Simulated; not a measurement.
# WN2: the cost of one run

Method: DFT PBE+D3(BJ), scalar-relativistic, plane waves, PAW.

2 further runs of the same task are left out: 1 that didn't finish, 1 set aside as unsound or not needed.

### 1 The starting structure

The structure is trigonal, space group R-3m (No. 166). The conventional cell has a = 3.006 Å, b = 3.006 Å, c = 14.223 Å, α = 90.00°, β = 90.00°, γ = 120.00°. Around W (site symmetry -3m) lie 6 N at 2.02 Å. N (site symmetry 3m) has 3 W at 2.02 Å as nearest neighbours.

As a file:

```cif
data_structure
_symmetry_space_group_name_H-M 'R-3m:H'
_symmetry_Int_Tables_number 166
_cell_length_a 3.0061
_cell_length_b 3.0061
_cell_length_c 14.2228
_cell_angle_alpha 90.000
_cell_angle_beta 90.000
_cell_angle_gamma 120.000
_cell_volume 111.30
loop_
_atom_site_label
_atom_site_type_symbol
_atom_site_symmetry_multiplicity
_atom_site_Wyckoff_symbol
_atom_site_fract_x
_atom_site_fract_y
_atom_site_fract_z
_atom_site_occupancy
W1 W 3 a 0.00000 0.00000 0.00000 1
N1 N 6 c 0.33333 0.66667 0.92685 1
```

This cell was relaxed beforehand with the same method: volume 12.37 Å³/atom, gap on the mesh 0.12 eV.

### 2 What is varied

The energy is mapped over volume and the cell's shape.

First coordinate, volume per atom: 5 values from 11.38 to 13.36 Å³. Second coordinate, c/a of the conventional cell: 5 values from 4.194 to 5.338.

Nothing else is relaxed (fractional coordinates fixed). Energies count from the relaxed crystal. Points are written as (first, second).

### 3 The run at (11.38 Å³, 5.025)

input.yaml reads:

```yaml
crystal:
  lattice:
    - [1.4327565248, 0.8272023653, 4.8001164265]
    - [-1.4327565248, 0.8272023653, 4.8001164265]
    - [0.0, -1.6544047306, 4.8001164265]
  atoms:
    - { symbol: W, position: [0.0, 0.0, 0.0] }
    - { symbol: "N", position: [0.260182733, 0.260182733, 0.260182733] }
    - { symbol: "N", position: [0.739817267, 0.739817267, 0.739817267] }
basis:
  ecutwfc: 520.0
kpoints:
  mp_grid: { grid: [15, 15, 15] }
hamiltonian:
  xc: pbe
  pseudopotentials: { kind: paw, paw: { folder: soft_1 } }
  dispersion: d3bj
scf:
  occupations: { method: gaussian, width: 0.03 }
output:
  forces: true
  stress: true
  eigenvalues: true
```

On the command line:

```console
$ dft run input.yaml --threads 1 --pin off --max-ram 2048MiB --backend cpu --events-out ev --progress --plain --runs-dir out
```

Q: Estimate wall time and peak memory on 1 thread of Arm Neoverse N1, shared host.

About 28 s, with a peak of 0.47 GiB.
